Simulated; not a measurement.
**TaO2: generalised stacking fault**

Level of theory: DFT PBEsol, scalar-relativistic, plane waves, PAW. Cutoff 420 eV, Γ-centred 10×16×5 k-points, Gaussian smearing of 0.15 eV. Spin–orbit coupling is left out, which can shift energies with elements as heavy as these. No spin polarisation. Energies are free energies at this smearing, counted from the undisturbed cell; pressure is positive in compression.

Zero of the scan (relaxed at this level; it needn't be the usual structure):

```xyz
12
Lattice="0.0000 -4.9509 0.0000 0.0000 0.0000 -2.8508 9.9019 0.0000 0.0000" Properties=species:S:1:pos:R:3 pbc="T T T"
Ta    9.3736    0.0000   -1.4254
Ta    4.4227    0.0000   -1.4254
Ta    1.9472   -2.4755    0.0000
Ta    6.8982   -2.4755    0.0000
O     3.0039   -3.5322   -1.4254
O     7.9549   -3.5322   -1.4254
O     0.8905   -1.4188   -1.4254
O     5.8414   -1.4188   -1.4254
O     0.5284   -3.8942    0.0000
O     5.4794   -3.8942    0.0000
O     3.3660   -1.0567    0.0000
O     8.3169   -1.0567    0.0000
```

The cut lies on the cell's a–b face, a (1 0 0) plane (indices in the standard cell, whose axes needn't be the Cartesian ones shown) of area 14.11 Å², between layers 1.06 Å apart. Vector c is tilted by f times 0·a + 1·b (length 2.851 Å) with the atoms' Cartesian places fixed: one unrelaxed fault a cell. The cell is metallic on the mesh throughout.

| f | γ (mJ/m²) |
| --- | --- |
| 0.0000 | 0 |
| 0.1000 | 432 |
| 0.2000 | 1680 |
| 0.4000 | 4939 |

Question: Predict the shear traction, the slope of γ along the slip (GPa) at each point.

Answer:
```
     f shear traction, the slope of γ along the slip (GPa)
0.0000                                                  0.0
0.1000                                                 30.4
0.2000                                                 54.4
0.4000                                                 45.9
```

Cost: 4 runs of about 19 core-minutes in all, on Arm Neoverse V2 (shared hosts).